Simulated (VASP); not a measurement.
Crystal: TiCd.

```
CELL_PARAMETERS angstrom
2.90400 0.00000 0.00000
0.00000 2.90400 0.00000
0.00000 0.00000 8.95400
ATOMIC_POSITIONS crystal
Cd 0.50000 0.00000 0.87000
Cd 0.00000 0.50000 0.13000
Ti 0.50000 0.00000 0.39200
Ti 0.00000 0.50000 0.60800
```

```yaml
Program: VASP 6.6.1
Task: relaxation of cell and atoms
Functional: r2SCAN
Dispersion: D3(BJ)
Potentials_or_basis: VASP PAW PBE potentials, release 64 (Cd, Ti_sv)
Cutoff: 600 eV
k_mesh: 9 × 9 × 3
Occupations: methfessel-paxton, width 0.1 eV
Spin: no spin polarisation
```

At the start: pressure -2.4 GPa; volume 18.88 Å³/atom.

Q: Where does the relaxation end?

A: Over 10 steps the energy falls by 6.0 meV/atom and the volume is 18.41 Å³/atom (-2.5 %); space group P4/nmm (No. 129, to 0.05 Å).

The path:
```
step  energy change (eV)  largest force (eV/Å)  pressure (GPa)  volume (Å³)
   1              0.0000                0.2159           -2.37        75.51
   2             -0.0134                0.1958            1.69        72.50
   3             -0.0177                0.1625            0.29        73.47
   4             -0.0220                0.0923            0.18        73.46
   5             -0.0236                0.0364            0.10        73.45
   6             -0.0239                0.0302           -0.06        73.59
   7             -0.0239                0.0239           -0.23        73.74
   8             -0.0240                0.0132           -0.17        73.72
   9             -0.0241                0.0083           -0.08        73.69
  10             -0.0241                0.0067           -0.03        73.65
```

Final structure:
```
Cd Ti
1.0
     2.86447    0.00000    0.00000
     0.00000    2.86447    0.00000
     0.00000    0.00000    8.97545
Cd Ti
2 2
Direct
  0.50000 0.00000 0.86673
  0.00000 0.50000 0.13327
  0.50000 0.00000 0.39087
  0.00000 0.50000 0.60913
```

Caveat: the PAW data sets were made with another functional, which shifts forces and pressure a little; pairwise dispersion overbinds metals, which lowers pressure and volume.

The r2SCAN+D3(BJ) cell relaxation behind this (4 atoms in its input) needed 28 min (wall time) on one MPI rank of Intel Xeon Platinum 8488C (Sapphire Rapids). Launch command: `mpirun -np 1 vasp_std > vasp.out`. The host was shared with other jobs, which can slow a run.
